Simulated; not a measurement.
A plane-wave DFT run (scalar-relativistic PAW potentials unless the input names others): input and command.

```yaml
crystal:
  lattice:
    - [0.0, 3.130983415, 3.130983415]
    - [3.130983415, 0.0, 3.130983415]
    - [3.130983415, 3.130983415, 0.0]
  atoms:
    - { symbol: Ag, position: [0.0, 0.0, 0.0] }
    - { symbol: I, position: [0.5, 0.5, 0.5] }
basis:
  ecutwfc: 420
kpoints:
  mp_grid: { grid: [1, 1, 1] }
hamiltonian:
  xc: pbe
scf:
  occupations: { method: gaussian, width: 0.02 }
  max_iter: 100
output:
  forces: true
  eigenvalues: true
  stress: true
```

```bash
dft run input.yaml --threads 1 --pin off --max-ram 1331MiB --backend cpu --events-out ev --progress --plain --runs-dir out
```

Abridged log:
```
Basis set: ecut = 420 eV, 1243 PW (Γ), exchange–correlation on 60×60×60 points (8 copies of the dense FFT grid, shifted against one another)
Bands: 22, of which v1, the nominal top of the filled ones, is band 18 counted from 1 (17 counted from 0)
Symmetry: 48 space group operations
k-points: 1
SCF iter   1: F=—  HF=-15099.307405 eV  |F-HF|=—  |Δ(HF+E_count)|=         —  Δρ=4.09e-2  dr2=2.35e0  ethr=1.77e-3  ⟨swp⟩=6.0  Hψ=106  notcnv=0
SCF iter   2: F=—  HF=-15098.716724 eV  |F-HF|=—  |Δ(HF+E_count)|=   5.91e-1  Δρ=2.96e-2  dr2=4.54e-1  ethr=1.77e-3  ⟨swp⟩=4.0  Hψ=56  notcnv=0
SCF iter   3: F=—  HF=-15098.619475 eV  |F-HF|=—  |Δ(HF+E_count)|=   9.72e-2  Δρ=8.86e-3  dr2=4.31e-2  ethr=1.26e-3  ⟨swp⟩=3.0  Hψ=45  notcnv=0
SCF iter   4: F=—  HF=-15098.630007 eV  |F-HF|=—  |Δ(HF+E_count)|=   1.05e-2  Δρ=3.41e-3  dr2=5.51e-3  ethr=1.20e-4  ⟨swp⟩=3.0  Hψ=48  notcnv=0
SCF iter   5: F=—  HF=-15098.631937 eV  |F-HF|=—  |Δ(HF+E_count)|=   1.93e-3  Δρ=6.82e-4  dr2=1.36e-4  ethr=1.53e-5  ⟨swp⟩=2.0  Hψ=35  notcnv=0
SCF iter   6: F=—  HF=-15098.632026 eV  |F-HF|=—  |Δ(HF+E_count)|=   8.99e-5  Δρ=7.64e-5  dr2=2.11e-6  ethr=3.78e-7  ⟨swp⟩=3.0  Hψ=40  notcnv=0
SCF iter   7: F=—  HF=-15098.631933 eV  |F-HF|=—  |Δ(HF+E_count)|=   9.33e-5  Δρ=1.13e-5  dr2=5.99e-8  ethr=2.78e-10  ⟨swp⟩=6.0  Hψ=123  notcnv=0
SCF iter   8: F=-15098.631933 eV  HF=-15098.631933 eV  |F-HF|=2.00e-10  |Δ(HF+E_count)|=   1.17e-8  Δρ=1.19e-6  dr2=4.11e-10  ethr=1.67e-10  ⟨swp⟩=2.0  Hψ=75  notcnv=0
SCF 1 converged in 8 iterations: F = -15098.631933 eV  dr2 = 4.11e-10
SCF converged after 8 iterations
Free energy (F): -15098.631933 eV
Harris-Foulkes:  -15098.631933 eV  (|F-HF|=2.00e-10)
Internal energy: -15098.631933 eV  (E = F + TS)
E sigma→0 (E₀):  -15098.631933 eV
Fermi energy:    8.644356 eV
--- Forces (eV/Å), atoms counted from 1 ---
  atom   1  Ag     0.00000000     0.00000000     0.00000000
  atom   2  I      0.00000000     0.00000000     0.00000000
--- Stress (GPa, compression-positive) ---
       10.944187       0.000000       0.000000
        0.000000      10.944187       0.000000
        0.000000       0.000000      10.944187
  P = ⅓ Tr σ = 10.9442 GPa (109.442 kbar)
```

Problem. What is wrong with this input?

Solution. The fault is one k-point for a small cell (kpoints.mp_grid.grid: [8, 8, 8] → [1, 1, 1], the first being the value of the sound run). Setting it back cures it. The run converged all the same, with an energy at zero smearing 2.6 eV/atom above the reference's, pressure 10.94 GPa, largest force 0.000 eV/Å, gap on the mesh 1.25 eV, so convergence alone doesn't show that an input is right. A reference run from the same start on usual settings converged with pressure -1.51 GPa, largest force 0.000 eV/Å, gap on the mesh 0.85 eV.

Of two timed runs behind this (inputs of 2 atoms), the shorter needed 1.1 s of wall time and the longer 5.2 s, on one thread (processor not recorded). Of these: PBE single point, 5.2 s. The program was a development build.
